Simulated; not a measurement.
Two states of RbGdS2

```
Rb Gd S
1.0
     0.00000    2.40076   15.47613
     4.15822    0.00000    0.00000
     0.00000   -2.40075    7.73807
Rb Gd S
2 2 4
Direct
  0.00000 0.00000 0.00000
  0.50000 0.50000 0.00000
  0.00000 0.50000 0.50000
  0.50000 0.00000 0.50000
  0.23240 0.00000 0.23240
  0.73240 0.50000 0.23240
  0.26760 0.50000 0.76760
  0.76760 0.00000 0.76760
```

Method: PBE; PAW, plane waves to 420 eV, 3×4×5 Γ-centred mesh, fermi-dirac occupations (width 0.1 eV), atoms fixed.

State A: Gd3 up, Gd4 up (collinear spin). State B: Gd3 up, Gd4 down (collinear spin).

Question: Compare the two self-consistent states.

Answer: They are level within 1 meV an atom.

| state | free energy (meV/atom) | largest moment in a small sphere (μB) | net moment (μB/cell) | gap on mesh (eV) | pressure (GPa) | largest force (eV/Å) |
| --- | --- | --- | --- | --- | --- | --- |
| A | 1.0 | 6.91 | 14.00 | 1.62 | -1.3 | 0.34 |
| B | 0.0 | 6.90 | 0.00 | 1.81 | -1.4 | 0.35 |

Origin: a database entry at a rescaled volume. Caveats: f shells without a U or exact exchange are poorly placed; an odd or shifted mesh can miss the band edges, so this level's true gap may be smaller.

Run times: of two timed runs behind this (inputs of 8 atoms), the shorter needed 1.9 min of wall time and the longer 2.6 min, on one thread (processor not recorded). Launch command: `dft run input.yaml --threads 1 --pin off --max-ram 2560MiB --backend cpu --events-out ev --progress --plain --runs-dir out`. The program was a development build.
